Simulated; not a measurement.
Here is a calculation.

input.yaml

```yaml
crystal:
  lattice:
    - [0.0, 3.08, 3.08]
    - [3.08, 0.0, 3.08]
    - [3.08, 3.08, 0.0]
  atoms:
    - { symbol: Te, position: [0.5, 0.5, 0.5] }
    - { symbol: In, position: [0.0, 0.0, 0.0] }
hamiltonian:
  xc: { exchange: pbe, correlation: pbe, exx: { coeff: 0.1, omega: 0.2 } }
  pseudopotentials: { kind: paw }
kpoints:
  mp_grid: { grid: [4, 4, 4] }
scf:
  occupations: { method: fermi_dirac, width: 0.05 }
output:
  forces: true
  stress: true
  eigenvalues: true
```

Potentials or basis: built-in PAW.

Run with:

```sh
$ dft run input.yaml --threads 2 --pin off --max-ram 5632MiB --backend cpu --events-out ev --progress --plain --runs-dir out
```

Problem. What does it give for the pressure?

Solution. 1.8 GPa.

Problem. Predict the band gap on the k mesh.

Solution. None (metal or under the smearing width).

Caveat: the k mesh is coarse (spacing up to 0.44 Å⁻¹), so the values aren't converged, least of all with exact exchange; the PAW data sets come from PBE, with cores solved anew for the run's functional, which leaves a small shift of forces and pressure; the thresholds are loose for stress. Spin-orbit coupling is left out, which matters for the levels of Te.

Timing: a run of the calculation behind this (2 atoms in its input) needed 9.5 s on 2 threads of Arm Neoverse V2, with a peak memory of 0.82 GiB. The host was shared with other jobs. The program was a development build.
